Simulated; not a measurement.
# GeSe: the cost of one run

Method: DFT, PBE, plane-wave PAW, default files, scalar-relativistic.

**1. The structure to begin with**

It takes space group Fm-3m (No. 225, cubic). Conventional cell: a = 5.617 Å, b = 5.617 Å, c = 5.617 Å, α = 90.00°, β = 90.00°, γ = 90.00°. Ge (site symmetry m-3m) has 6 Se at 2.81 Å as nearest neighbours. Se (site symmetry m-3m) is surrounded by 6 Ge at 2.81 Å.

Structure file:

```xyz
2
Lattice="0.0000 2.8085 2.8085 2.8085 0.0000 2.8085 2.8085 2.8085 0.0000" Properties=species:S:1:pos:R:3 pbc="T T T"
Ge    0.0000    0.0000    0.0000
Se    2.8085    2.8085    2.8085
```

**2. Single point at the given positions**

Contents of input.yaml:

```yaml
crystal:
  lattice:
    - [0.0, 2.8084536552, 2.8084536552]
    - [2.8084536552, 0.0, 2.8084536552]
    - [2.8084536552, 2.8084536552, 0.0]
  atoms:
    - { symbol: Ge, position: [0.0, 0.0, 0.0] }
    - { symbol: Se, position: [0.5, 0.5, 0.5] }
kpoints:
  mp_grid: { grid: [9, 9, 9] }
scf:
  occupations: { method: fermi_dirac, width: 0.02 }
hamiltonian:
  xc: pbe
  pseudopotentials: { kind: paw }
output:
  forces: true
  stress: true
  populations: true
  efg: { quadrupole_moments_barn: { Ge: -0.196 }, contact_densities: true }
```

Run with:

```bash
> dft run input.yaml --threads 1 --pin off --max-ram 2560MiB --backend cpu --events-out ev --progress --plain --runs-dir out
```

Q: Estimate wall time and peak memory on 1 thread of Arm Neoverse V1, shared host.

About 3.6 s, with a peak of 0.37 GiB.
